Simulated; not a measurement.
**AlAgS$_{2}$: input, output and frames of a trajectory**

Method: DFT PBE, scalar-relativistic, plane waves, PAW. Settings: plane waves to 420 eV, k-mesh 2×3×3 (shifted by 0.5, 0.0, 0.0 steps), Fermi–Dirac smearing 0.069 eV. The mesh is coarse. No spin polarisation.

16 atoms, starting at 1.02 times the perfect crystal's volume (space group P3m1, the cell as given, not relaxed at this level); Langevin thermostat at 800 K (friction 0.02 fs⁻¹), fixed cell; 31 steps of 3 fs. The run is short and not equilibrated.

Self-consistency was reached.

Command:
```bash
dft run input.yaml --threads 4 --pin off --max-ram 5120MiB --backend cpu --events-out ev --progress --plain --runs-dir out
```

Input:
```yaml
crystal:
  lattice:
    - [0.0, 0.0, 6.8852993334]
    - [3.5231799572, -6.10232669, 0.0]
    - [3.5231799572, 6.10232669, 0.0]
  atoms:
    - { symbol: Al, position: [0.0, 0.5, 0.5] }
    - { symbol: Al, position: [0.0, 0.0, 0.5] }
    - { symbol: Al, position: [0.0, 0.5, 0.0] }
    - { symbol: Al, position: [0.0, 0.0, 0.0] }
    - { symbol: Ag, position: [0.545, 0.3333333333, 0.1666666667] }
    - { symbol: Ag, position: [0.545, 0.8333333333, 0.1666666667] }
    - { symbol: Ag, position: [0.545, 0.3333333333, 0.6666666667] }
    - { symbol: Ag, position: [0.545, 0.8333333333, 0.6666666667] }
    - { symbol: S, position: [0.186, 0.3333333333, 0.1666666667] }
    - { symbol: S, position: [0.186, 0.8333333333, 0.1666666667] }
    - { symbol: S, position: [0.186, 0.3333333333, 0.6666666667] }
    - { symbol: S, position: [0.186, 0.8333333333, 0.6666666667] }
    - { symbol: S, position: [0.814, 0.6666666667, 0.3333333333] }
    - { symbol: S, position: [0.814, 0.1666666667, 0.3333333333] }
    - { symbol: S, position: [0.814, 0.6666666667, 0.8333333333] }
    - { symbol: S, position: [0.814, 0.1666666667, 0.8333333333] }
basis:
  ecutwfc: 420
kpoints:
  mp_grid: { grid: [2, 3, 3], shift: [0.5, 0.0, 0.0] }
hamiltonian:
  xc: pbe
scf:
  occupations: { method: fermi_dirac, width: 0.0689 }
  lower_state_search: "off"
  convergence: { dr2_threshold: 1.0e-07 }
output:
  forces: true
  stress: true
md:
  timestep: 3.0
  n_steps: 31
  ensemble: nvt_langevin
  temperature: 800.0
  initial_velocities: maxwell_boltzmann
  seed: 79933
  friction: 0.02
```

Output (its end):
```
...
md step    31: t =    93.00 fs T =   572.8 K  F+E_penalty+E_count = -39738.96637586 eV  E_kin = 1.184703 eV  P_inst = 2.8458 GPa (7 SCF iters)
SCF converged after 7 iterations
Free energy (F): -39738.966376 eV
Harris-Foulkes:  -39738.966376 eV  (|F-HF|=2.61e-9)
Internal energy: -39738.966374 eV  (E = F + TS)
E sigma→0 (E₀):  -39738.966375 eV
Entropy (-TS):   -0.000002 eV (-0.000 meV/atom)
Fermi energy:    9.084132 eV
--- Per-component energies (eV) ---
  E_band       = -1377.769750
  E_kinetic    = 3075.254546
  E_local      = -15847.392655  (includes V_loc(G=0)·N_el)
  E_nonlocal   = 592.226968
  E_hartree    = 7136.042028
  E_xc         = -1679.188133
  E_vxc        = -1760.323977  (∫ρ·V_xc dr)
  E_paw        = -22285.980727  (= ΣΔE_a)
  E_vpaw       = -1709.613615  (= ΣTr[D̂ρ^β])
  E_aug_tail   = 0.001264  (compensation charges beyond the density's cutoff)
  E_ewald      = -10729.929666
  E_smearing   = -0.000002  (= −TS)
  E_closure    = -0.000000  (closes the sum)
  Σ components = -39738.966376   (vs F -39738.966376, Δ=0.00e0)
--- Forces (eV/Å), atoms counted from 1 ---
  atom   1  Al     0.50160606     1.10889462     0.03907682
  atom   2  Al     0.02814659    -1.34871570     0.26435468
  atom   3  Al    -0.46704099     1.52950463     0.94013073
  atom   4  Al     0.63788445     0.04791240    -0.14248207
  atom   5  Ag     0.01404796     0.26631970     0.87128011
  atom   6  Ag    -0.06975818    -0.20728847    -0.26050103
  atom   7  Ag    -0.07428549     0.01632202    -0.22726518
  atom   8  Ag     0.09190857    -0.18415527    -0.62166924
  atom   9  S     -0.60564601    -0.35048940    -1.19725163
  atom  10  S      0.70020907    -0.51146665     0.15851071
  atom  11  S     -0.91075902    -0.52437517     0.23461411
  atom  12  S      0.34042654     0.72222310     0.88080711
  atom  13  S     -0.39303043    -0.09199985     0.49328960
  atom  14  S     -0.19559439    -0.37319404     0.17348321
  atom  15  S     -0.00488607    -1.08866071    -0.64652782
  atom  16  S      0.40676937     0.98917415    -0.95983276
  max |Σ_I F_I| component: 1.74e-5 eV/Å
--- Stress (GPa, compression-positive) ---
        1.667406       0.321008       0.128092
        0.321009       2.993589       0.250208
        0.128094       0.250206       2.594122
  P = ⅓ Tr σ = 2.4184 GPa (24.184 kbar)
--- MD trajectory: 31 steps, t = 0.0 → 93.0 fs ---
  final state: T = 572.8 K   F+E_penalty+E_count = -39738.96637586 eV   E_kin = 1.184703 eV
```

Frames along the run (Å, eV/Å; dE is the potential energy from the first frame):

```xyz
16
Lattice="0.000 0.000 6.885 3.523 -6.102 0.000 3.523 6.102 0.000" Properties=species:S:1:pos:R:3:forces:R:3 pbc="T T T" time_fs=0.00 dE_eV=0.0000 T_K=750
Al    3.523    0.000    0.000    0.000    0.000    0.940
Al    1.762    3.051    0.000    0.000    0.000    0.940
Al    1.762   -3.051    0.000    0.000    0.000    0.940
Al    0.000    0.000    0.000    0.000    0.000    0.940
Ag    1.762   -1.017    3.752    0.000    0.000   -0.227
Ag    3.523   -4.068    3.752    0.000    0.000   -0.227
Ag    3.523    2.034    3.752    0.000    0.000   -0.227
Ag    5.285   -1.017    3.752    0.000    0.000   -0.227
S     1.762   -1.017    1.281    0.000    0.000    0.211
S     3.523   -4.068    1.281    0.000    0.000    0.211
S     3.523    2.034    1.281    0.000    0.000    0.211
S     5.285   -1.017    1.281    0.000    0.000    0.211
S     3.523   -2.034    5.605    0.000    0.000   -0.924
S     1.762    1.017    5.605    0.000    0.000   -0.924
S     5.285    1.017    5.605    0.000    0.000   -0.924
S     3.523    4.068    5.605    0.000    0.000   -0.924
16
Lattice="0.000 0.000 6.885 3.523 -6.102 0.000 3.523 6.102 0.000" Properties=species:S:1:pos:R:3:forces:R:3 pbc="T T T" time_fs=6.00 dE_eV=0.0514 T_K=704
Al    3.519    0.011   -0.044   -0.219   -0.321    1.210
Al    1.774    3.041    0.006   -0.005    0.129    0.778
Al    1.755   -3.095    0.006    0.119    0.282    0.966
Al   -0.019    0.006    0.000    0.303   -0.336    1.091
Ag    1.760   -0.986    3.752    0.003   -0.033   -0.118
Ag    3.529   -4.076    3.779   -0.004    0.029   -0.427
Ag    3.506    2.037    3.740   -0.016    0.031   -0.045
Ag    5.291   -0.991    3.751   -0.003   -0.049   -0.395
S     1.739   -1.051    1.314    0.151    0.070   -0.443
S     3.581   -4.098    1.282   -0.484    0.102    0.278
S     3.500    2.016    1.309    0.283   -0.085   -0.257
S     5.266   -1.048    1.252   -0.017    0.273    0.467
S     3.539   -2.051    5.578   -0.276    0.019   -0.670
S     1.750    1.047    5.586    0.152   -0.272   -0.781
S     5.306    0.973    5.591   -0.207    0.322   -0.860
S     3.519    4.070    5.593    0.221   -0.162   -0.792
16
Lattice="0.000 0.000 6.885 3.523 -6.102 0.000 3.523 6.102 0.000" Properties=species:S:1:pos:R:3:forces:R:3 pbc="T T T" time_fs=15.00 dE_eV=0.2556 T_K=682
Al    3.539    0.022   -0.079   -0.676   -0.662    1.090
Al    1.810    3.056    0.038   -0.210   -0.106    0.140
Al    1.738   -3.154    0.028    0.291    0.634    0.702
Al   -0.036    0.026    0.023    0.625   -0.846    0.887
Ag    1.767   -0.931    3.748    0.033   -0.048    0.087
Ag    3.544   -4.088    3.801   -0.019    0.069   -0.614
Ag    3.482    2.054    3.747   -0.029    0.073    0.086
Ag    5.295   -0.951    3.753   -0.023   -0.194   -0.657
S     1.730   -1.099    1.361    0.135    0.125   -1.231
S     3.643   -4.143    1.299   -0.908    0.363    0.196
S     3.485    1.982    1.346    0.533   -0.120   -0.764
S     5.237   -1.085    1.224    0.096    0.728    0.812
S     3.526   -2.071    5.514   -0.442    0.036   -0.026
S     1.726    1.093    5.544    0.434   -0.546   -0.210
S     5.320    0.897    5.527   -0.340    0.856   -0.277
S     3.500    4.082    5.541    0.500   -0.363   -0.222
16
Lattice="0.000 0.000 6.885 3.523 -6.102 0.000 3.523 6.102 0.000" Properties=species:S:1:pos:R:3:forces:R:3 pbc="T T T" time_fs=21.00 dE_eV=0.4889 T_K=620
Al    3.572    0.025   -0.085   -1.090   -0.778    0.768
Al    1.831    3.044    0.071   -0.329   -0.055   -0.348
Al    1.707   -3.171    0.063    0.541    0.804    0.347
Al   -0.061    0.035    0.051    0.824   -1.179    0.430
Ag    1.779   -0.905    3.754    0.053   -0.079    0.102
Ag    3.550   -4.098    3.806   -0.041    0.107   -0.644
Ag    3.474    2.069    3.767   -0.027    0.086    0.051
Ag    5.303   -0.926    3.757   -0.059   -0.334   -0.836
S     1.716   -1.116    1.378    0.139    0.091   -1.380
S     3.674   -4.191    1.305   -1.076    0.826    0.304
S     3.486    1.957    1.361    0.544   -0.090   -0.740
S     5.211   -1.079    1.217    0.223    0.555    1.005
S     3.512   -2.055    5.474   -0.457   -0.107    0.364
S     1.718    1.111    5.510    0.525   -0.574    0.235
S     5.320    0.861    5.489   -0.286    1.237    0.135
S     3.491    4.097    5.511    0.517   -0.510    0.209
16
Lattice="0.000 0.000 6.885 3.523 -6.102 0.000 3.523 6.102 0.000" Properties=species:S:1:pos:R:3:forces:R:3 pbc="T T T" time_fs=30.00 dE_eV=0.8202 T_K=474
Al    3.579    0.010   -0.062   -1.390   -0.775    0.020
Al    1.885    3.022    0.109   -0.583    0.196   -0.801
Al    1.694   -3.184    0.077    0.747    0.808   -0.188
Al   -0.091    0.043    0.114    0.876   -1.719   -0.507
Ag    1.816   -0.888    3.776    0.037   -0.122   -0.210
Ag    3.558   -4.109    3.811   -0.101    0.137   -0.708
Ag    3.456    2.090    3.807    0.005    0.052   -0.249
Ag    5.309   -0.903    3.753   -0.089   -0.498   -0.967
S     1.717   -1.161    1.358    0.055    0.263   -0.915
S     3.723   -4.244    1.295   -1.103    1.614    0.828
S     3.508    1.918    1.341    0.520    0.056   -0.058
S     5.173   -1.037    1.222    0.548   -0.181    1.162
S     3.482   -2.030    5.434   -0.394   -0.278    0.678
S     1.699    1.117    5.473    0.589   -0.545    0.669
S     5.316    0.818    5.455   -0.246    1.537    0.663
S     3.468    4.097    5.489    0.528   -0.546    0.585
16
Lattice="0.000 0.000 6.885 3.523 -6.102 0.000 3.523 6.102 0.000" Properties=species:S:1:pos:R:3:forces:R:3 pbc="T T T" time_fs=36.00 dE_eV=0.8503 T_K=525
Al    3.552   -0.007   -0.041   -1.211   -0.815   -0.307
Al    1.912    2.995    0.125   -0.533    0.413   -0.791
Al    1.704   -3.175    0.074    0.705    0.542   -0.496
Al   -0.114    0.054    0.153    0.881   -1.835   -0.831
Ag    1.848   -0.887    3.782    0.012   -0.169   -0.402
Ag    3.569   -4.112    3.805   -0.147    0.149   -0.622
Ag    3.446    2.096    3.833    0.048    0.039   -0.403
Ag    5.307   -0.884    3.741   -0.080   -0.506   -0.837
S     1.723   -1.199    1.320   -0.034    0.657   -0.340
S     3.735   -4.237    1.308   -0.952    1.653    0.823
S     3.549    1.877    1.340    0.272    0.375    0.129
S     5.164   -1.009    1.248    0.637   -0.655    0.948
S     3.469   -2.038    5.440   -0.298   -0.309    0.684
S     1.701    1.109    5.455    0.524   -0.524    0.913
S     5.316    0.807    5.458   -0.268    1.491    0.810
S     3.462    4.090    5.482    0.446   -0.506    0.721
16
Lattice="0.000 0.000 6.885 3.523 -6.102 0.000 3.523 6.102 0.000" Properties=species:S:1:pos:R:3:forces:R:3 pbc="T T T" time_fs=42.00 dE_eV=0.8210 T_K=552
Al    3.533   -0.020   -0.023   -1.011   -0.781   -0.581
Al    1.910    2.970    0.133   -0.277    0.521   -0.648
Al    1.717   -3.133    0.074    0.507   -0.067   -0.740
Al   -0.123    0.057    0.178    0.772   -1.697   -0.935
Ag    1.876   -0.888    3.783   -0.013   -0.218   -0.517
Ag    3.578   -4.121    3.793   -0.172    0.157   -0.468
Ag    3.446    2.104    3.848    0.088    0.040   -0.491
Ag    5.305   -0.863    3.723   -0.053   -0.465   -0.592
S     1.724   -1.215    1.282   -0.117    1.122    0.348
S     3.725   -4.214    1.321   -0.817    1.440    0.639
S     3.588    1.827    1.351   -0.012    0.930    0.076
S     5.150   -0.979    1.278    0.813   -1.074    0.662
S     3.460   -2.046    5.464   -0.161   -0.338    0.575
S     1.716    1.097    5.438    0.398   -0.472    1.087
S     5.320    0.807    5.460   -0.244    1.342    0.869
S     3.469    4.078    5.498    0.298   -0.440    0.717
16
Lattice="0.000 0.000 6.885 3.523 -6.102 0.000 3.523 6.102 0.000" Properties=species:S:1:pos:R:3:forces:R:3 pbc="T T T" time_fs=51.00 dE_eV=0.7259 T_K=605
Al    3.458   -0.054    0.014   -0.216   -0.760   -0.705
Al    1.892    2.935    0.134   -0.020    0.602   -0.263
Al    1.725   -3.067    0.050    0.292   -1.152   -0.954
Al   -0.101    0.045    0.187    0.183   -1.139   -0.645
Ag    1.920   -0.894    3.787   -0.045   -0.251   -0.589
Ag    3.568   -4.134    3.783   -0.155    0.085   -0.102
Ag    3.450    2.117    3.843    0.134    0.007   -0.619
Ag    5.291   -0.833    3.705    0.005   -0.326   -0.172
S     1.722   -1.223    1.241   -0.323    1.660    1.278
S     3.694   -4.161    1.358   -0.701    0.662   -0.047
S     3.630    1.764    1.350   -0.275    1.604    0.186
S     5.127   -0.995    1.339    1.055   -1.074   -0.287
S     3.471   -2.064    5.498   -0.082   -0.435    0.365
S     1.764    1.065    5.442   -0.100   -0.415    1.050
S     5.291    0.799    5.478    0.077    1.048    0.917
S     3.478    4.022    5.526    0.171   -0.116    0.587
16
Lattice="0.000 0.000 6.885 3.523 -6.102 0.000 3.523 6.102 0.000" Properties=species:S:1:pos:R:3:forces:R:3 pbc="T T T" time_fs=57.00 dE_eV=0.6362 T_K=578
Al    3.407   -0.089    0.039    0.377   -0.499   -0.591
Al    1.870    2.915    0.131    0.055    0.630   -0.007
Al    1.716   -3.055    0.028    0.349   -1.255   -0.718
Al   -0.082    0.024    0.199   -0.239   -0.823   -0.535
Ag    1.934   -0.889    3.787   -0.044   -0.253   -0.555
Ag    3.556   -4.141    3.772   -0.124    0.022    0.152
Ag    3.451    2.133    3.830    0.123   -0.020   -0.645
Ag    5.280   -0.816    3.713    0.035   -0.266    0.024
S     1.718   -1.205    1.247   -0.447    1.308    1.376
S     3.663   -4.141    1.376   -0.597    0.337   -0.405
S     3.648    1.758    1.341   -0.420    1.563    0.268
S     5.111   -1.023    1.387    1.111   -0.924   -0.907
S     3.497   -2.072    5.519   -0.136   -0.515    0.268
S     1.801    1.031    5.464   -0.444   -0.327    0.849
S     5.271    0.814    5.478    0.341    0.828    1.065
S     3.486    3.978    5.564    0.061    0.194    0.360
16
Lattice="0.000 0.000 6.885 3.523 -6.102 0.000 3.523 6.102 0.000" Properties=species:S:1:pos:R:3:forces:R:3 pbc="T T T" time_fs=63.00 dE_eV=0.4733 T_K=755
Al    3.368   -0.121    0.052    0.732   -0.147   -0.291
Al    1.844    2.907    0.119    0.039    0.511    0.299
Al    1.703   -3.072   -0.013    0.487   -0.931   -0.077
Al   -0.084   -0.013    0.217   -0.353   -0.448   -0.377
Ag    1.940   -0.891    3.787   -0.041   -0.184   -0.447
Ag    3.538   -4.148    3.764   -0.099   -0.037    0.307
Ag    3.462    2.155    3.808    0.072   -0.075   -0.626
Ag    5.255   -0.798    3.722    0.053   -0.165    0.143
S     1.711   -1.182    1.284   -0.517    0.583    0.901
S     3.635   -4.128    1.386   -0.536    0.091   -0.684
S     3.649    1.782    1.327   -0.504    1.220    0.311
S     5.100   -1.048    1.412    1.035   -0.784   -1.150
S     3.516   -2.089    5.530   -0.232   -0.487    0.209
S     1.823    1.005    5.498   -0.693   -0.342    0.486
S     5.248    0.831    5.501    0.540    0.589    0.958
S     3.476    3.930    5.598    0.018    0.606    0.040
16
Lattice="0.000 0.000 6.885 3.523 -6.102 0.000 3.523 6.102 0.000" Properties=species:S:1:pos:R:3:forces:R:3 pbc="T T T" time_fs=72.00 dE_eV=0.3233 T_K=846
Al    3.349   -0.173    0.069    0.569    0.364    0.065
Al    1.816    2.918    0.096   -0.181    0.020    0.633
Al    1.695   -3.150   -0.068    0.669   -0.274    0.661
Al   -0.122   -0.067    0.241   -0.032   -0.104   -0.312
Ag    1.934   -0.888    3.771   -0.023   -0.037   -0.170
Ag    3.517   -4.160    3.767   -0.050   -0.095    0.136
Ag    3.498    2.184    3.768   -0.025   -0.110   -0.523
Ag    5.212   -0.778    3.744    0.051   -0.144   -0.095
S     1.684   -1.173    1.345   -0.445    0.061    0.043
S     3.583   -4.116    1.357   -0.407   -0.123   -0.467
S     3.642    1.835    1.313   -0.660    0.444    0.393
S     5.090   -1.097    1.397    0.863   -0.466   -0.629
S     3.531   -2.102    5.532   -0.367   -0.407    0.068
S     1.824    0.979    5.544   -0.820   -0.536    0.085
S     5.222    0.867    5.531    0.681    0.110    0.682
S     3.448    3.844    5.645    0.175    1.294   -0.569
16
Lattice="0.000 0.000 6.885 3.523 -6.102 0.000 3.523 6.102 0.000" Properties=species:S:1:pos:R:3:forces:R:3 pbc="T T T" time_fs=78.00 dE_eV=0.4157 T_K=722
Al    3.339   -0.219    0.094    0.249    0.889    0.064
Al    1.798    2.956    0.089   -0.466   -0.714    0.787
Al    1.704   -3.215   -0.089    0.646    0.218    0.995
Al   -0.152   -0.101    0.257    0.349    0.137   -0.338
Ag    1.914   -0.883    3.756    0.008    0.091    0.170
Ag    3.506   -4.159    3.777   -0.029   -0.131    0.025
Ag    3.516    2.198    3.751   -0.067   -0.099   -0.409
Ag    5.192   -0.776    3.765    0.046   -0.174   -0.321
S     1.673   -1.170    1.395   -0.494   -0.064   -0.535
S     3.536   -4.111    1.350   -0.188   -0.261   -0.392
S     3.639    1.885    1.320   -0.822   -0.154    0.351
S     5.079   -1.144    1.366    0.777   -0.067    0.122
S     3.530   -2.108    5.538   -0.418   -0.324   -0.044
S     1.788    0.959    5.564   -0.666   -0.654    0.133
S     5.219    0.891    5.550    0.599   -0.360    0.406
S     3.430    3.790    5.679    0.474    1.665   -1.015
16
Lattice="0.000 0.000 6.885 3.523 -6.102 0.000 3.523 6.102 0.000" Properties=species:S:1:pos:R:3:forces:R:3 pbc="T T T" time_fs=87.00 dE_eV=0.6020 T_K=538
Al    3.289   -0.257    0.121    0.282    1.116    0.001
Al    1.753    2.997    0.085   -0.396   -1.297    0.592
Al    1.739   -3.312   -0.081    0.115    1.092    1.028
Al   -0.170   -0.124    0.248    0.551    0.193   -0.281
Ag    1.891   -0.876    3.730    0.023    0.228    0.648
Ag    3.496   -4.160    3.802   -0.045   -0.170   -0.192
Ag    3.529    2.219    3.746   -0.076   -0.050   -0.332
Ag    5.158   -0.769    3.797    0.064   -0.208   -0.546
S     1.646   -1.156    1.436   -0.584   -0.241   -1.001
S     3.465   -4.096    1.341    0.255   -0.467   -0.050
S     3.612    1.918    1.320   -0.949   -0.520    0.449
S     5.060   -1.187    1.340    0.640    0.487    0.714
S     3.521   -2.119    5.499   -0.430   -0.178    0.180
S     1.717    0.917    5.596   -0.393   -0.575    0.163
S     5.241    0.890    5.597    0.278   -0.907   -0.194
S     3.434    3.763    5.712    0.667    1.498   -1.179
16
Lattice="0.000 0.000 6.885 3.523 -6.102 0.000 3.523 6.102 0.000" Properties=species:S:1:pos:R:3:forces:R:3 pbc="T T T" time_fs=93.00 dE_eV=0.6524 T_K=573
Al    3.257   -0.274    0.131    0.502    1.109    0.039
Al    1.712    3.003    0.089    0.028   -1.349    0.264
Al    1.759   -3.344   -0.070   -0.467    1.530    0.940
Al   -0.174   -0.118    0.219    0.638    0.048   -0.142
Ag    1.881   -0.876    3.717    0.014    0.266    0.871
Ag    3.496   -4.159    3.811   -0.070   -0.207   -0.261
Ag    3.545    2.223    3.747   -0.074    0.016   -0.227
Ag    5.140   -0.764    3.809    0.092   -0.184   -0.622
S     1.627   -1.142    1.451   -0.606   -0.350   -1.197
S     3.406   -4.093    1.344    0.700   -0.511    0.159
S     3.581    1.919    1.332   -0.911   -0.524    0.235
S     5.078   -1.202    1.325    0.340    0.722    0.881
S     3.518   -2.129    5.453   -0.393   -0.092    0.493
S     1.669    0.885    5.614   -0.196   -0.373    0.173
S     5.247    0.882    5.636   -0.005   -1.089   -0.647
S     3.455    3.788    5.715    0.407    0.989   -0.960
```

Wall time of the runs with 16 atoms in the input: PBE single point, 3.1 s; PBE dynamics run, 87 s. They ran on 4 threads (processor not recorded). The times give a sense of scale, and aren't a controlled comparison. The program was a development build.
